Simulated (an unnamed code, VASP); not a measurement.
# Cross-check of TiAl35N36 (Ti_Al) between VASP and the unnamed code, part 2 of 3

One calculation is typed for both programs; each brings its own data sets. How far apart do they land? Of the first pair: The structure shown is the start of the unnamed-code relaxation below; VASP solves that cell, so the two are compared at the walk's first step.

VASP 6.6.1 and the unnamed code.

So far: The structure; the unnamed code: relaxation, r2SCAN.

## (3) VASP: single point, r2SCAN, start cell, pair 1

Level of this step: r2SCAN, no spin polarisation; plane waves and PAW (Al, N, Ti_sv) (VASP).

The same cell, functional and mesh now go to VASP, with its own data sets.

Lines of VASP's logs that name or quote its potential files are left out.

INCAR

```
SYSTEM = TiAl35N36
PREC = Accurate
ENCUT = 580
EDIFF = 1E-06
NELM = 120
ISMEAR = 0
SIGMA = 0.01
LREAL = Auto
ALGO = Normal
METAGGA = R2SCAN
LASPH = .TRUE.
NELECT = 296
NBANDS = 200
LORBIT = 11
LWAVE = .FALSE.
LCHARG = .FALSE.
ISIF = 2
ISYM = 0
GGA_COMPAT = .FALSE.
EFERMI = MIDGAP
LMIXTAU = .TRUE.
NCORE = 2
```

POSCAR

```
TiAl35N36
1.0
    9.3195655359      0.0000000860      0.0000000000
   -4.6597828424      8.0709804634      0.0000000000
    0.0000000000      0.0000000000      9.9564777190
Al N Ti
35 36 1
Direct
    0.2243249539      0.1161348345      0.2525151033
    0.1059730026      0.2187585509      0.4969240267
    0.2211813864      0.1112514130      0.7446899606
    0.1079070653      0.2169094571      0.9970699760
    0.2193396729      0.4394252962      0.2466788024
    0.1146811800      0.5546674299      0.4963485220
    0.2190776200      0.4417043254      0.7454152171
    0.1076727052      0.5579864815      0.0011378804
    0.2238873556      0.7777761338      0.2543752993
    0.1055068306      0.8855796422      0.5016885631
    0.2188964227      0.7800349672      0.7517199567
    0.1106405153      0.8899913738      0.0044498951
    0.5557366907      0.1120724993      0.2545547805
    0.4432017176      0.2211046068      0.5044994969
    0.5579099903      0.1150778343      0.7534433573
    0.4478564352      0.2259187678      0.9958469531
    0.5602303429      0.4502775057      0.2499927254
    0.5517169458      0.4462927359      0.7513623001
    0.4501342146      0.5603283246      0.0004322092
    0.5498842255      0.7769555361      0.2503308972
    0.4484720881      0.8878048948      0.5020818748
    0.5602579872      0.7766407043      0.7494373222
    0.4502428715      0.8935633030      0.0002059243
    0.8861323877      0.1097696777      0.2451044505
    0.7726566339      0.2206828454      0.5022609542
    0.8903990328      0.1164320652      0.7519373027
    0.7828481574      0.2228229818      0.9973551170
    0.8877740771      0.4491303058      0.2501631672
    0.7794845498      0.5514968043      0.5010726826
    0.8829037998      0.4417501616      0.7483359287
    0.7741153445      0.5517400214      0.0032009594
    0.8922200029      0.7827336408      0.2525071688
    0.7835249461      0.8937637708      0.4995310732
    0.8843519184      0.7776316586      0.7523849509
    0.7758784767      0.8885197983      0.0043506632
    0.2264074625      0.1119846572      0.4439206439
    0.1093343208      0.2209859135      0.1855984669
    0.2208486782      0.1143514081      0.9371630473
    0.1094176397      0.2184526401      0.6864172444
    0.2220625111      0.4391732822      0.4416594025
    0.1151904988      0.5591671310      0.1938795078
    0.2205359389      0.4391316516      0.9379803042
    0.1068934381      0.5573706951      0.6905967345
    0.2208856027      0.7820945683      0.4419054734
    0.1093333516      0.8904804098      0.1946115940
    0.2236284237      0.7779048666      0.9355373720
    0.1051609052      0.8873338281      0.6899657885
    0.5505155300      0.1062419810      0.4384768513
    0.4472278650      0.2218357447      0.1945645895
    0.5498279994      0.1074842092      0.9421738555
    0.4476958061      0.2216595579      0.6866464419
    0.5615191370      0.4482031605      0.4415476159
    0.4436775306      0.5556013897      0.1854313395
    0.5544175979      0.4446587337      0.9355166820
    0.4412811908      0.5585129319      0.6911683222
    0.5576021298      0.7739593697      0.4390098711
    0.4387176620      0.8879570450      0.1910306088
    0.5530497346      0.7722304596      0.9426197964
    0.4486559132      0.8939000651      0.6928818800
    0.8874676000      0.1079021226      0.4446904945
    0.7799846839      0.2280707953      0.1919120450
    0.8934108036      0.1112035802      0.9431664756
    0.7816547525      0.2283404031      0.6902096498
    0.8829801448      0.4426543888      0.4393546717
    0.7808393586      0.5539615606      0.1936393627
    0.8845512342      0.4391366006      0.9424531712
    0.7831387605      0.5557698910      0.6914007337
    0.8895936743      0.7745984459      0.4366614502
    0.7754884134      0.8853438521      0.1944881568
    0.8844142370      0.7720914395      0.9416789014
    0.7733857715      0.8879712900      0.6870648630
    0.4388629746      0.5542982024      0.4979620444
```

KPOINTS

```
Points of the shifted mesh
1
Reciprocal
 0.2500000000  0.2500000000  0.2500000000 1
```

PAW data sets: Al, N and Ti_sv (PBE family, release 64).

Command:

```bash
$ mpirun -np 8 vasp_std
```

Numbers of over 12 decimals in the logs are rounded to 6 here.

Output:

```text
[banner, memory and clock lines left out]
running    8 mpi-ranks, on    1 nodes
[...]
|                                                                             |
|               ----> ADVICE to this user running VASP <----                  |
|                                                                             |
|     You enforced a specific xc type in the INCAR file but a different       |
|     [... a line on the potential file left out ...]
|     I HOPE YOU KNOW WHAT YOU ARE DOING!                                     |
|                                                                             |

 LDA part: xc-table for (None), standard interpolation
 POSCAR, INCAR and KPOINTS ok, starting setup
[...]
entering main loop
       N       E                     dE             d eps       ncg     rms          rms(c)
DAV:   1     0.144007286785E+04    0.14401E+04   -0.15267E+05   400   0.154E+03
DAV:   2    -0.663372852653E+03   -0.21034E+04   -0.20092E+04   496   0.324E+02
DAV:   3    -0.859730812185E+03   -0.19636E+03   -0.19431E+03   496   0.108E+02
DAV:   4    -0.867545876595E+03   -0.78151E+01   -0.77941E+01   584   0.208E+01
DAV:   5    -0.867702218955E+03   -0.15634E+00   -0.15626E+00   528   0.274E+00BRMIX: very serious problems
 the old and the new charge density differ
 old charge density:   297.00000 new  296.00000
    0.573E+01
DAV:   6    -0.731837258585E+03    0.13586E+03   -0.31996E+02   536   0.413E+01    0.240E+01
DAV:   7    -0.705353843547E+03    0.26483E+02   -0.27524E+01   512   0.147E+01    0.152E+01
DAV:   8    -0.715304162786E+03   -0.99503E+01   -0.48610E+00   464   0.912E+00    0.789E+00
DAV:   9    -0.699951551356E+03    0.15353E+02   -0.33191E+00   416   0.701E+00    0.135E+00
[...]
DAV:  27    -0.705051727929E+03    0.20475E-04   -0.80709E-05   480   0.215E-02    0.274E-02
DAV:  28    -0.705051727655E+03    0.27361E-06   -0.10733E-05   488   0.787E-03    0.770E-03
DAV:  29    -0.705051727959E+03   -0.30410E-06   -0.54995E-07   240   0.211E-03
   1 F= -.70505173E+03 E0= -.70505173E+03  d E =0.000000E+00
```

Parts of OUTCAR (step 3):

```text
 POSITION                                       TOTAL-FORCE (eV/Angst)
 -----------------------------------------------------------------------------------
      1.54945      0.93732      2.51416         0.414783     -0.580275     -0.261016
     -0.03174      1.76560      4.94761         0.720018     -1.025049      0.654965
      1.54291      0.89791      7.41449         0.234824     -0.428334      0.603080
     -0.00510      1.75067      9.92731         0.842459      1.329064      0.103518
     -0.00348      3.54659      2.45605        -0.127457      0.435477     -0.998611
     -1.51585      4.47671      4.94188        -2.052248      0.571849      0.830535
     -0.01654      3.56499      7.42171        -1.272311     -0.003969      1.371010
     -1.59663      4.50350      0.01133         1.088646     -0.388660     -0.517407
     -1.53774      6.27742      2.53268        -0.961293      0.476997     -0.424329
     -3.14333      7.14750      4.99505         0.466358      0.437637     -0.057676
     -1.59477      6.29565      7.48448         0.438019     -0.082287     -0.768973
     -3.11605      7.18310      0.04431         0.278752     -0.031794     -0.782750
      4.65699      0.90454      2.53447         0.110698      0.029925     -1.117570
      3.10015      1.78453      5.02304         0.543121     -0.442467     -1.199167
[...]
-----------------------------------------------------------------------------------
    total drift:                               -0.000041     -0.006308      0.046274

  FREE ENERGIE OF THE ION-ELECTRON SYSTEM (eV)
  ---------------------------------------------------
  free  energy   TOTEN  =      -705.0517279593 eV

  energy  without entropy=     -705.0517279593  energy(sigma->0) =     -705.05172796
```

The run ends at a pressure of -0.84 GPa, with forces up to 2.4 eV/Å.

## (4) Side by side

Known differences besides the potentials themselves: VASP keeps PBE cores, the unnamed code makes them for the functional; fixed occupations in the unnamed code, narrow Gaussian smearing in VASP; the cutoff is 500 eV in the unnamed code and 580 eV in VASP (PREC = Accurate, projectors in real space); in our runs with r2SCAN, forces from VASP's data set Ti_sv part from the unnamed code's all-electron ones, so neither program is the reference here. Total energies have different zeros and are not compared.

Forces on 9 of the 72 atoms, those with the largest forces and the largest differences (eV/Å; atoms numbered as in POSCAR):

| atom | unnamed code x, y, z | VASP x, y, z |
| --- | --- | --- |
| Al6 | -2.048, 0.576, 0.831 | -2.052, 0.572, 0.831 |
| Al7 | -1.272, -0.003, 1.366 | -1.272, -0.004, 1.371 |
| Al19 | -1.117, -1.695, -0.640 | -1.116, -1.707, -0.651 |
| Al22 | -1.545, 1.177, 0.844 | -1.553, 1.176, 0.841 |
| N40 | -1.372, -0.146, -1.064 | -1.459, -0.199, -1.103 |
| N52 | -0.955, -0.559, 0.122 | -0.905, -0.593, 0.101 |
| N56 | -0.617, 0.913, 0.129 | -0.616, 1.001, 0.100 |
| N67 | -2.015, 0.104, -0.283 | -2.028, 0.107, -0.287 |
| Ti72 | 2.321, -0.010, 0.395 | 2.351, -0.013, 0.408 |

The forces differ by 13 meV/Å r.m.s., which is 1.7 % of the r.m.s. force of 0.768 eV/Å (both taken over all components). The cell carries a charge of +1 e against a uniform background, so its pressure also hangs on how the neutralising background is counted, and in a defect's cell a gap may be the spacing between its levels.

## (5) the unnamed code: relaxation, r2SCAN

This run makes the geometry at which the two programs are then compared.

The structure compared here is the end of the unnamed-code relaxation.

This is the run of step 2 again, met here at its other cell.

## (6) VASP: single point, r2SCAN, relaxed atoms in a fixed cell, pair 2

The same cell, functional and mesh now go to VASP, with its own data sets.

INCAR is that of step 3.

POSCAR

```
TiAl35N36
1.0
    9.3195655372      0.0000000854      0.0000000000
   -4.6597828426      8.0709804647      0.0000000000
    0.0000000000      0.0000000000      9.9564777200
Al N Ti
35 36 1
Direct
    0.2215781040      0.1106905399      0.2497009682
    0.1079136803      0.2183244499      0.5008436117
    0.2214366076      0.1105110811      0.7507826384
    0.1102618615      0.2213685839      0.0000551542
    0.2197478939      0.4434548449      0.2461163437
    0.1082455599      0.5570668119      0.5010213489
    0.2182223860      0.4425742250      0.7518516451
    0.1103109609      0.5559982078      0.9999796167
    0.2215097643      0.7779204664      0.2496753541
    0.1105247095      0.8889278289      0.5001975352
    0.2214706985      0.7779898504      0.7508199860
    0.1105856705      0.8888475065      0.0002811674
    0.5554083449      0.1111075970      0.2495585464
    0.4425376032      0.2179428199      0.5010594573
    0.5555726335      0.1112442461      0.7508332921
    0.4434664542      0.2212911939      0.0000006346
    0.5562307260      0.4432207083      0.2459998218
    0.5569470621      0.4425181773      0.7519288703
    0.4440116899      0.5554898178      0.0005386314
    0.5559993400      0.7797242513      0.2461578322
    0.4424004149      0.8912161594      0.5010357843
    0.5569157925      0.7812796769      0.7518510541
    0.4434561416      0.8891664245      0.9999794694
    0.8882816126      0.1111952374      0.2496812132
    0.7773774993      0.2220661714      0.5004441790
    0.8882193215      0.1112591301      0.7507985425
    0.7772995946      0.2221626455      0.0002724867
    0.8883427212      0.4440531344      0.2495621551
    0.7814992281      0.5569089930      0.5010695347
    0.8882526432      0.4438948956      0.7508375162
    0.7781824678      0.5559919048      0.0000063911
    0.8887658462      0.7778952962      0.2497039404
    0.7811429844      0.8915436345      0.5008604009
    0.8889414975      0.7780117481      0.7507870901
    0.7780909676      0.8892083899      0.0000733509
    0.2216721834      0.1114815082      0.4407385011
    0.1106408006      0.2216736584      0.1908110400
    0.2214923377      0.1111367886      0.9408656481
    0.1108166369      0.2220385183      0.6906612309
    0.2175664421      0.4428181511      0.4395487129
    0.1106439207      0.5556001641      0.1906671958
    0.2219121460      0.4447030384      0.9414551810
    0.1108857665      0.5553884703      0.6907818716
    0.2215328568      0.7779407013      0.4407198650
    0.1107504851      0.8887102889      0.1909523948
    0.2214991758      0.7779621723      0.9408607062
    0.1107740715      0.8886746172      0.6904984622
    0.5553483315      0.1112142592      0.4404759891
    0.4439061706      0.2214839308      0.1906950895
    0.5549757780      0.1112407335      0.9408552036
    0.4440881650      0.2219050208      0.6907813033
    0.5572249198      0.4421769719      0.4395637758
    0.4442129652      0.5552574050      0.1931081854
    0.5548067966      0.4446599925      0.9415037348
    0.4442804707      0.5552633395      0.6903261329
    0.5566404645      0.7819229730      0.4395936429
    0.4438167696      0.8887863020      0.1906643107
    0.5547810272      0.7775869703      0.9414548535
    0.4440936997      0.8885960441      0.6907894658
    0.8882107213      0.1112502434      0.4405261477
    0.7774904515      0.2219825298      0.1908921872
    0.8882392465      0.1112361965      0.9408683597
    0.7774821550      0.2219808921      0.6907531643
    0.8882377485      0.4441221631      0.4404866388
    0.7779923165      0.5555908686      0.1907216564
    0.8882579118      0.4444944038      0.9408593204
    0.7775334069      0.5553347714      0.6907929667
    0.8879643102      0.7777668151      0.4407572870
    0.7777975507      0.8888431391      0.1908346047
    0.8883083610      0.7779490620      0.9408702651
    0.7774545303      0.8886656794      0.6906653883
    0.4441996120      0.5552435525      0.4966249250
```

KPOINTS is that of step 3.

Command:

```bash
$ mpirun -np 8 vasp_std
```

Output:

```text
[banner, memory and clock lines left out]
running    8 mpi-ranks, on    1 nodes
[...]
[... a notice as in an earlier step ...]

 LDA part: xc-table for (None), standard interpolation
 POSCAR, INCAR and KPOINTS ok, starting setup
[...]
entering main loop
       N       E                     dE             d eps       ncg     rms          rms(c)
DAV:   1     0.143634491361E+04    0.14363E+04   -0.15265E+05   400   0.154E+03
DAV:   2    -0.664759747624E+03   -0.21011E+04   -0.20077E+04   496   0.324E+02
DAV:   3    -0.861348836365E+03   -0.19659E+03   -0.19452E+03   504   0.108E+02
DAV:   4    -0.869067300679E+03   -0.77185E+01   -0.76933E+01   552   0.207E+01
DAV:   5    -0.869300772044E+03   -0.23347E+00   -0.23338E+00   560   0.317E+00BRMIX: very serious problems
 the old and the new charge density differ
 old charge density:   297.00000 new  296.00000
    0.566E+01
DAV:   6    -0.733928273706E+03    0.13537E+03   -0.31906E+02   496   0.398E+01    0.239E+01
DAV:   7    -0.707385871362E+03    0.26542E+02   -0.27425E+01   504   0.148E+01    0.151E+01
DAV:   8    -0.715929961990E+03   -0.85441E+01   -0.47018E+00   488   0.916E+00    0.804E+00
DAV:   9    -0.701350675572E+03    0.14579E+02   -0.30677E+00   432   0.684E+00    0.125E+00
[...]
DAV:  39    -0.707181054211E+03   -0.26988E-05   -0.12543E-06   280   0.386E-03    0.111E-02
DAV:  40    -0.707181056958E+03   -0.27471E-05   -0.15168E-06   248   0.342E-03    0.242E-03
DAV:  41    -0.707181057136E+03   -0.17765E-06   -0.24962E-07   224   0.166E-03
   1 F= -.70718106E+03 E0= -.70718106E+03  d E =0.000000E+00
```

Parts of OUTCAR (step 6):

```text
 POSITION                                       TOTAL-FORCE (eV/Angst)
 -----------------------------------------------------------------------------------
      1.54922      0.89338      2.48614         0.000556      0.000186     -0.008702
     -0.01164      1.76209      4.98664        -0.000589      0.005249      0.003546
      1.54874      0.89193      7.47515         0.001374     -0.000130     -0.003664
     -0.00394      1.78666      0.00055        -0.000143      0.002613      0.002369
     -0.01845      3.57912      2.45045         0.002150      0.002319      0.017419
     -1.58701      4.49608      4.98841         0.007034     -0.000338      0.005591
     -0.02856      3.57201      7.48579        -0.003467     -0.000983      0.006098
     -1.56278      4.48745      9.95627         0.000369      0.000125      0.000387
     -1.56057      6.27858      2.48589         0.002115     -0.001719     -0.007050
     -3.11217      7.17452      4.98021         0.001491     -0.001212     -0.002115
     -1.56125      6.27914      7.47552         0.003052     -0.001623     -0.003888
     -3.11123      7.17387      0.00280         0.000846      0.000183      0.003824
      4.65843      0.89675      2.48472        -0.001409     -0.001007     -0.006847
      3.10869      1.75901      4.98879        -0.000772     -0.001215      0.003718
[...]
-----------------------------------------------------------------------------------
    total drift:                                0.004749     -0.006506     -0.140520

  FREE ENERGIE OF THE ION-ELECTRON SYSTEM (eV)
  ---------------------------------------------------
  free  energy   TOTEN  =      -707.1810571361 eV

  energy  without entropy=     -707.1810571361  energy(sigma->0) =     -707.18105714
```

The run ends at a pressure of -1.61 GPa, with forces up to 0.079 eV/Å.

## (7) Comparison

Compared:

```
              quantity  unnamed  VASP  difference
gap on the k mesh (eV)   3.901  3.911      -0.010
```

The largest component of a force difference here is 73 meV/Å. A gap on the mesh is an upper bound, since the band edges may lie between its points. The cell carries a charge of +1 e against a uniform background, so its pressure also hangs on how the neutralising background is counted, and in a defect's cell a gap may be the spacing between its levels.

(Part 2 of 3 ends here.)

[Lines on the potential files, build, host, timing and source positions are cut from VASP's logs without a mark.]

[Logs are printed without paths, hosts, clocks, repeated set-up lines and the standing remarks that a program may print on its own settings, such as how far it seeks lower states.]

[Hosts, paths, dates, database ids (printed as entryN), source tags and the programs' standing remarks are cut or masked in the printed files.]

[VASP runs that did not converge can be left out without a line of their own.]
